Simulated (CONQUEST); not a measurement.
Crystal: La3InN.

```xyz
5
Lattice="5.1275 0.0000 0.0000 0.0000 5.1275 0.0000 0.0000 0.0000 5.1275" Properties=species:S:1:pos:R:3 pbc="T T T"
La    2.5638    0.0000    2.5638
La    2.5638    2.5638    0.0000
La    0.0000    2.5638    2.5638
In    0.0000    0.0000    0.0000
N     2.5638    2.5638    2.5638
```

| Property | Result |
| --- | --- |
| Program | CONQUEST 1.3 |
| Task | single point |
| Functional | PBE |
| Potentials or basis | PseudoDojo NC PBE, DZP, grid cutoff 150 Ha |
| k mesh | 5 × 5 × 5 |
| Occupations | fermi-dirac, width 0.05 eV |
| Spin | no spin polarisation |

On this cell: pressure 4.5 GPa; largest force zero by symmetry; band gap on the k mesh none (metal or under the smearing width).

The same run follows on a disturbed copy (atoms moved at random, drawn with an rms of 0.05 Å):

```
CELL_PARAMETERS angstrom
5.12750 0.00000 0.00000
0.00000 5.12750 0.00000
0.00000 0.00000 5.12750
ATOMIC_POSITIONS crystal
La 0.49944 0.99756 0.49860
La 0.49588 0.49908 0.99693
La 0.00382 0.50168 0.50017
In 0.00393 0.00669 0.99531
N 0.49825 0.49729 0.49848
```

Problem. What does the disturbed cell give?

Solution. The energy (extrapolated to zero smearing) moves by +2.3 meV/atom; pressure 4.5 GPa; largest force 0.353 eV/Å; band gap on the k mesh none (metal or under the smearing width).

Forces in eV/Å, atoms in the order of the input:
```
La   0.113  0.115 -0.042
La   0.200  0.002  0.122
La  -0.336 -0.070 -0.086
In  -0.076 -0.102  0.051
N    0.118  0.055 -0.026
```

The forces don't sum to zero, so they hold noise of the program's grid.

Caveats: the basis of atomic orbitals isn't converged, which shifts pressures, moduli and gaps.

Run times: of two timed runs behind this (PBE single point), the shorter took 2.6 min of wall time and the longer 2.8 min, on one thread of Intel Xeon Platinum 8488C (Sapphire Rapids). Launch command: `Conquest`. The hosts were shared, so the times are rough.
